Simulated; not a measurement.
**MoPt: the effect of functional**

The system is MoPt.

```
Pt Mo
1.0
     2.82147    0.00000    0.00000
    -1.41074    2.44347    0.00000
     0.00000    0.00000    4.52709
Pt Mo
1 1
Direct
  0.33333 0.66667 0.50000
  0.66667 0.33333 0.00000
```

The cell comes from a database or a generator and needn't be the stable form of this composition.

Alike in all runs:

```yaml
Program: an electronic-structure code
Task: band structure
Potentials_or_basis: all-electron LAPW, scalar-relativistic
Basis_error_allowed: 0.001 eV/atom
k_mesh: 11 × 11 × 6
Occupations: fermi-dirac, width 0.05 eV
Spin: no spin polarisation
```

| functional | cutoff | pressure (GPa) |
| --- | --- | --- |
| PBE | 260 eV (chosen from the basis error) | -1.9 |
| LDA | 259 eV (chosen from the basis error) | ? |
| PBEsol | 259 eV (chosen from the basis error) | -10.9 |

Question: What does the run with functional LDA give?

Answer: Pressure -15.7 GPa.

Timing: 3 timed runs behind this (inputs of 2 atoms) took 2 to 2.3 min of wall time each, on one thread of Intel Xeon at 2.5 GHz (Skylake/Cascade Lake). The hosts were shared with other jobs. The program was a development build.
